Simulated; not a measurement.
## How the vibrations of GaSb change with volume

Method: DFT PBE, scalar-relativistic, plane waves, PAW. Cutoff 420 eV, 12×12×12 k-points (Γ-centred), Fermi-Dirac smearing of 0.15 eV. No spin polarisation. Phonons by linear response, acoustic sum rule imposed.

The cell, relaxed at this level:
```cif
data_structure
_symmetry_space_group_name_H-M 'F-43m'
_symmetry_Int_Tables_number 216
_cell_length_a 6.2156
_cell_length_b 6.2156
_cell_length_c 6.2156
_cell_angle_alpha 90.000
_cell_angle_beta 90.000
_cell_angle_gamma 90.000
_cell_volume 240.13
loop_
_atom_site_label
_atom_site_type_symbol
_atom_site_symmetry_multiplicity
_atom_site_Wyckoff_symbol
_atom_site_fract_x
_atom_site_fract_y
_atom_site_fract_z
_atom_site_occupancy
Ga1 Ga 4 a 0.00000 0.00000 0.00000 1
Sb1 Sb 4 d 0.25000 0.25000 0.75000 1
```

Without a gap, frequencies depend on the k mesh and the smearing, soft modes most.

Cells at 0.98 and 1.02 times the equilibrium volume were relaxed in shape and atoms as far as symmetry leaves them free; γ = −d ln ν / d ln V, modes matched by rank.

Task: Give the optical frequencies at Γ (cm⁻¹) at the three volumes and the mode Grüneisen parameters.

Result:
```json
{"0.98 V": "213", "V": "208", "1.02 V": "202", "γ": "1.36", "degeneracy": "3"}
```

Task: What pressures hold the two strained cells, and what bulk modulus follows?

Result: 0.94 GPa at 0.98 V and -0.84 GPa at 1.02 V, so B = −dP/d ln V ≈ 44 GPa.

The bands only touch here, so at this level the crystal is a zero-gap semiconductor or semimetal, not an ordinary metal; spin–orbit coupling, left out, can open or move such a gap.

Wall times, where recorded: PBE single point (2 runs, 2 atoms), 2.9 to 3.7 s each on one thread of Intel Xeon 6975P-C (Granite Rapids); PBE cell relaxation (2 atoms), 8.6 s on one thread of AMD EPYC 9R45 (Zen 5); PBE phonon run (3 runs), 26 to 32 s each on one thread of Intel Xeon 6975P-C (Granite Rapids). The times give a sense of scale, and aren't a controlled comparison. The hosts were shared, so the times are rough. The program was a development build.
